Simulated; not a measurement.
**Substitutions in Al$_{3}$GaN$_{4}$**

Theory: DFT PBEsol, scalar-relativistic, plane waves, PAW. Run with 420 eV cutoff, 6×6×6 k-mesh, Gaussian smearing of 0.02 eV, no spin polarisation.

Starting point, cell and atoms relaxed:

```
Al Ga N
1.0
     4.40699    0.00000    0.00000
     0.00000    4.40699    0.00000
     0.00000    0.00000    4.40699
Al Ga N
3 1 4
Cartesian
  2.2035 2.2035 0.0000
  2.2035 0.0000 2.2035
  0.0000 2.2035 2.2035
  0.0000 0.0000 0.0000
  3.2819 3.2819 1.1251
  3.2819 1.1251 3.2819
  1.1251 3.2819 3.2819
  1.1251 1.1251 1.1251
```

Each substitution replaces an element on all its sites; cell and atoms are then relaxed within the symmetry of the start. The crystals needn't be the stable forms of their compositions. Lengths are those of the primitive cell. Mesh and smearing follow each crystal's size and gap, and all runs are without spin polarisation. Gaps are Kohn–Sham gaps over the whole zone.

Energies of formation count from the elements' standard states in the same functional (gases as molecules, bromine and mercury as crystals, carbon as graphite, phosphorus as black phosphorus), at zero temperature and without zero-point motion.

```
     change formula V (Å³/atom) a (Å) b (Å) c (Å) gap (eV) space group  ΔH_f (eV/atom)
       none Al3GaN4        10.70  4.407  4.407  4.407      3.32  P-43m (215)          -1.229
 Ga→In, N→P   Al3InP4        21.55  5.566  5.566  5.566      1.64  P-43m (215)          -0.476
Ga→In, N→As Al3InAs4        24.01  5.770  5.770  5.770      1.31  P-43m (215)          -0.368
```

Cost: 12 of the runs behind this took 0.42 to 41 s of wall time each (median 8.4 s), on 1 to 4 threads of various Arm Neoverse and Intel Xeon processors (where recorded). Some hosts were shared with other jobs. The program was a development build.
